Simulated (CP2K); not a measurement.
Runs of CP2K 2026.2 on AlAs. Symmetry: F-43m, No. 216, cubic system. Conventional cell: a = 5.661 Å, b = 5.661 Å, c = 5.661 Å, α = 90.00°, β = 90.00°, γ = 90.00°. As (site symmetry -43m) is surrounded by 4 Al at 2.45 Å. Al (site symmetry -43m) is surrounded by 4 As at 2.45 Å. 

```csv
level,potentials or basis,spin,smearing,EPS_DEFAULT,k points reduced by the point group,NGRIDS,points a segment of the path (NPOINTS),bands added on the path,gap on the mesh (eV),pressure (GPa)
PBE,"POTENTIAL_UZH As GTH-PBE-q5, Al GTH-PBE-q3; TZVP-MOLOPT-PBE-GTH basis",off,fermi-dirac 0.05 eV,1.0E-10,yes,4,8,6,1.47,2.9
TB-mBJ,"POTENTIAL_UZH As GTH-PBE-q5, Al GTH-PBE-q3; TZVP-MOLOPT-PBE-GTH basis",off,fermi-dirac 0.1 eV,1.0E-9,yes,5,10,4,(b),-
PBEsol,"POTENTIAL_UZH As GTH-PBE-q5, Al GTH-PBE-q3; TZVP-MOLOPT-PBE-GTH basis",off,fermi-dirac 0.05 eV,1.0E-9,yes,4,6,4,(c),2.4
LDA,"GTH_POTENTIALS As GTH-PADE-q5, Al GTH-PADE-q3; TZVP-MOLOPT-PBE-GTH basis",off,fermi-dirac 0.05 eV,1.0E-9,yes,4,8,2,1.41,(a)
PBE,"GTH_SOC_POTENTIALS As GTH-PBE-q5, Al GTH-PBE-q3; TZVP-MOLOPT-PBE-GTH basis","SOC, no magnetisation",fermi-dirac 0.01 eV,1.0E-9,-,5,10,2,-,2.9
r2SCAN,"POTENTIAL_UZH As GTH-SCAN-q5, Al GTH-SCAN-q3; TZVP-MOLOPT-SCAN-GTH basis",off,fermi-dirac 0.05 eV,1.0E-9,yes,4,10,4,1.82,-0.3
```

Alike in all rows: task band structure; cell as given; k mesh 8 × 8 × 8.

Task: Estimate the missing entries.

Result: (a) -1.5; (b) 1.87; (c) 1.29.

Caveats: the basis of atomic orbitals isn't converged, which shifts pressures, moduli and gaps; the potentials were made for another functional, which shifts forces and pressure (some runs); this is a model potential without an energy functional, so only levels have meaning (some runs).

A k mesh can miss the band edges, and rows without SOC leave out spin-orbit coupling on As.

Wall-clock times with 2 atoms in the input: LDA band structure, 15 s; PBEsol band structure, 16 s; PBE band structure, 19 s; PBE band structure with spin-orbit coupling, 27 s; r2SCAN band structure, 35 s; TB-mBJ band structure, 61 s. They ran on 2 threads of Intel Xeon Platinum 8488C (Sapphire Rapids). Launch command: `OMP_NUM_THREADS=2 cp2k.psmp -i alas_bands.inp -o alas_bands.out`. This isn't a like-for-like benchmark. The hosts were shared with other jobs.
